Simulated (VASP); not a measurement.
Write the native input for VASP 6.6.1 that does the following.

- Task: relaxation of cell and atoms
- Functional: PBEsol
- Potentials or basis: VASP PAW PBE potentials, release 64 (Cu, Te)
- Cutoff: 600 eV
- k mesh: 12 × 10 × 6
- Occupations: methfessel-paxton, width 0.1 eV
- Spin: no spin polarisation
- Further INCAR settings: ALGO = Normal; EDIFF = 1e-07; IBRION = 2; EDIFFG = -0.005; NSW = 90; ISIF = 3

The structure of CuTe lies in POSCAR:

```
CuTe                                    
1.0
    3.1696201872      0.0000000000      0.0000000000
    0.0000000000      3.9566079832      0.0000000000
    0.0000000000      0.0000000000      7.0707915193
  Cu              Te            
     2     2
Direct
     0.0000000000000000    0.5000000000000000    0.4621424319069785
     0.5000000000000000    0.0000000000000000    0.5378575680930214
     0.0000000000000000    0.0000000000000000    0.2278013787142435
     0.5000000000000000    0.5000000000000000    0.7721986212857567
```

The input as run:

INCAR

```
PREC = Accurate
ENCUT = 600
EDIFF = 1E-7
ISMEAR = 1
SIGMA = 0.1
LREAL = False
LASPH = True
NELM = 80
ALGO = Normal
ISIF = 3
LWAVE = False
LCHARG = False
GGA = PS
IBRION = 2
NSW = 90
EDIFFG = -0.005
KPAR = 2
```

KPOINTS

```
Automatic mesh
0
Gamma
  12 10 6
```

Potentials or basis: VASP PAW PBE potentials, release 64 (Cu, Te).

Command:

```console
$ cat potpaw_PBE.64/Cu/POTCAR potpaw_PBE.64/Te/POTCAR > POTCAR
$ mpirun -np 2 vasp_std > vasp.out
```

Results of the run:

* Relaxed volume: 22.16 Å³/atom
* Relaxed cell: a = 3.166 Å, b = 3.959 Å, c = 7.071 Å, α = 90.00°, β = 90.00°, γ = 90.00°
* Space group after relaxing (to 0.05 Å): Pmmn (No. 59)
* Energy gained by relaxing: 0.0 meV/atom
* Ionic steps: 10
* Pressure after relaxing: 0.0 GPa
* Largest force after relaxing: 0.005 eV/Å
* Band gap on the k mesh: none (metal or under the smearing width)

Caveat: the PAW data sets were made with another functional, which shifts forces and pressure a little; this functional lacks dispersion, which binds the layers, so the pressure and a relaxed spacing across them are unreliable.

It took 9.9 min on 2 MPI ranks on AMD EPYC 9R45 96-Core Processor (Zen 5) (shared host), peak memory 0.47 GiB a rank.
